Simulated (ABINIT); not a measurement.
Crystal: NbRh.

```
CELL_PARAMETERS angstrom
2.84200 0.00000 0.00000
0.00000 2.84200 0.00000
0.00000 0.00000 3.80900
ATOMIC_POSITIONS crystal
Rh 0.50000 0.50000 0.50000
Nb 0.00000 0.00000 0.00000
```

* Program: ABINIT 10.8.3 (patched build)
* Task: relaxation of cell and atoms
* Functional: PBE
* Dispersion: D3
* Potentials or basis: JTH PAW PBE v2.0
* Cutoff: 435 eV
* k mesh: 9 × 9 × 7
* Occupations: fermi-dirac, width 0.05 eV
* Spin: no spin polarisation

At the start: pressure -0.4 GPa; volume 15.38 Å³/atom.

Question: Where does the relaxation end?

Answer: Over 5 steps the energy falls by 2.5 meV/atom and the volume is 15.34 Å³/atom (-0.3 %); space group P4/mmm (No. 123, to 0.05 Å).

Step by step:
| step | energy change (eV) | largest force (eV/Å) | pressure (GPa) | volume (Å³) |
| --- | --- | --- | --- | --- |
| 1 | 0.0000 | 0.0000 | -0.42 | 30.77 |
| 2 | -0.0020 | 0.0000 | -0.19 | 30.73 |
| 3 | -0.0050 | 0.0000 | 0.30 | 30.64 |
| 4 | -0.0050 | 0.0000 | 0.07 | 30.67 |
| 5 | -0.0050 | 0.0000 | 0.01 | 30.68 |

Final structure:
```
CELL_PARAMETERS angstrom
2.82217 0.00000 0.00000
0.00000 2.82217 0.00000
0.00000 0.00000 3.85182
ATOMIC_POSITIONS crystal
Rh 0.50000 0.50000 0.50000
Nb 0.00000 0.00000 0.00000
```

Caveat: pairwise dispersion overbinds metals, which lowers pressure and volume.

Time and hardware: the PBE+D3 cell relaxation behind this (2 atoms in its input) took 2.2 min of wall time on one thread of Arm Neoverse V1. Command: `abinit run.abi > log 2>&1`. The host was shared, so the time is rough.
